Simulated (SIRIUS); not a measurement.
Wanted: the native input for a SIRIUS 7.12.0 run.

| Item | Value |
| --- | --- |
| Task | single point |
| Functional | PBEsol |
| Potentials or basis | PseudoDojo 0.4.1 PBEsol standard (scalar relativistic) |
| Cutoff | 1177 eV |
| Density cutoff | 4707 eV |
| k mesh | 8 × 8 × 8 |
| Occupations | fermi-dirac, width 0.05 eV |
| Spin | no spin polarisation |
| Libxc names | ["XC_GGA_X_PBE_SOL", "XC_GGA_C_PBE_SOL"] |
| Energy tol | 1e-08 Ha |
| Density tol | 1e-06 |
| Mixer | anderson |
| Mixing beta | 0.7 |
| Max scf | 100 |
| Radial cutoff for the potentials' integrals | 6.5 bohr |

Crystal: MgSe.

```
Se Mg
1.0
     0.00000    2.96893    2.96893
     2.96893    0.00000    2.96893
     2.96893    2.96893    0.00000
Se Mg
1 1
Direct
  0.74436 0.75134 0.75082
  0.99579 0.00543 0.00750
```

The cell comes from a database or a generator and needn't be the stable form of this composition.

The cell isn't the ideal one: atoms moved at random, drawn with an rms of 0.05 Å.

One way to write it, as run:

sirius.json

```json
{
  "control": {
    "processing_unit": "cpu",
    "verbosity": 2,
    "num_bands_to_print": 21,
    "print_forces": true,
    "print_stress": true
  },
  "parameters": {
    "electronic_structure_method": "pseudopotential",
    "xc_functionals": ["XC_GGA_X_PBE_SOL", "XC_GGA_C_PBE_SOL"],
    "gk_cutoff": 9.3,
    "pw_cutoff": 18.6,
    "ngridk": [8, 8, 8],
    "shiftk": [0, 0, 0],
    "smearing": "fermi_dirac",
    "smearing_width": 0.0018374661,
    "num_bands": 21,
    "num_mag_dims": 0,
    "num_dft_iter": 100,
    "energy_tol": 1e-08,
    "density_tol": 1e-06
  },
  "iterative_solver": {
    "type": "davidson",
    "min_tolerance": 1e-10
  },
  "mixer": {
    "type": "anderson",
    "beta": 0.7,
    "max_history": 8
  },
  "settings": {
    "tol_ne": 1e-10,
    "pseudo_grid_cutoff": 6.5
  },
  "unit_cell": {
    "lattice_vectors": [
      [0.0, 5.610460225855, 5.610460225855],
      [5.610460225855, 0.0, 5.610460225855],
      [5.610460225855, 5.610460225855, 0.0]
    ],
    "atom_coordinate_units": "lattice",
    "atom_types": ["Se", "Mg"],
    "atom_files": {
      "Mg": "Mg.json",
      "Se": "Se.json"
    },
    "atoms": {
      "Se": [
        [0.744362, 0.751344, 0.75082]
      ],
      "Mg": [
        [-0.004211, 0.005425, 0.007502]
      ]
    }
  }
}
```

Potentials or basis: PseudoDojo 0.4.1 PBEsol standard (scalar relativistic).

Launch:

```bash
$ upf_to_json Mg.upf
$ upf_to_json Se.upf
$ OMP_NUM_THREADS=1 sirius.scf --input=sirius.json --output=out.json --task=0
```

Results of the run:

```json
{"Pressure": "0.0 GPa", "Largest force": "0.203 eV/Å", "Band gap on the k mesh": "2.45 eV"}
```

It took 4.8 min on 1 thread of AMD EPYC 7R43 64-Core Processor (Zen 3), with other jobs on the host, peak memory 2 GiB.
